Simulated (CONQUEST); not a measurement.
NbGa3:

```
Nb Ga
1.0
     3.79300    0.00000    0.00000
     0.00000    3.79300    0.00000
     0.00000    0.00000    8.70490
Nb Ga
2 6
Direct
  0.00000 0.00000 0.00000
  0.50000 0.50000 0.50000
  0.00000 0.50000 0.75000
  0.50000 0.00000 0.25000
  0.00000 0.50000 0.25000
  0.50000 0.00000 0.75000
  0.00000 0.00000 0.50000
  0.50000 0.50000 0.00000
```

```yaml
Program: CONQUEST 1.3
Task: single point
Functional: PBE
Potentials_or_basis: PseudoDojo NC PBE, DZP, grid cutoff 120 Ha
k_mesh: 7 × 7 × 3
Occupations: fermi-dirac, width 0.05 eV
Spin: no spin polarisation
```

On this cell: pressure 4.8 GPa; largest force under 0.003 eV/Å; band gap on the k mesh none (metal or under the smearing width).

The same run follows on a disturbed copy (atoms moved at random, drawn with an rms of 0.05 Å):

```
CELL_PARAMETERS angstrom
3.79300 0.00000 0.00000
0.00000 3.79300 0.00000
0.00000 0.00000 8.70490
ATOMIC_POSITIONS crystal
Nb 0.49660 0.50682 0.50168
Nb 0.99660 0.00682 0.00168
Ga 0.49753 0.99872 0.25219
Ga 0.99753 0.49872 0.75219
Ga 0.00188 0.50977 0.24957
Ga 0.50188 0.00977 0.74957
Ga 0.00368 0.99573 0.49574
Ga 0.50368 0.49573 0.99574
```

Question: What changes?

Answer: The energy (extrapolated to zero smearing) moves by +4.9 meV/atom; pressure 4.7 GPa; largest force 0.464 eV/Å; band gap on the k mesh none (metal or under the smearing width).

Forces on the atoms (eV/Å):
```
Nb   0.255 -0.382  0.065
Nb   0.255 -0.382  0.065
Ga   0.072  0.185 -0.170
Ga   0.072  0.185 -0.170
Ga  -0.078 -0.198 -0.028
Ga  -0.078 -0.198 -0.028
Ga  -0.230  0.371  0.147
Ga  -0.230  0.371  0.147
```

Stress tensor (GPa, compression positive):
```
 4.39 -0.13 -0.06
-0.13  4.33  0.21
-0.06  0.21  5.51
```

The forces don't sum to zero, so they hold noise of the program's grid.

Caveats: the box holds several primitive cells, so bands are folded and the points are those of the box's own zone; the basis of atomic orbitals isn't converged, which shifts pressures, moduli and gaps.

Cost: two timed runs behind this (PBE single point) needed 3 min of wall time each, on one thread of Intel Xeon Platinum 8488C (Sapphire Rapids). Launch command: `OMP_NUM_THREADS=1 Conquest`. The hosts were shared with other jobs.
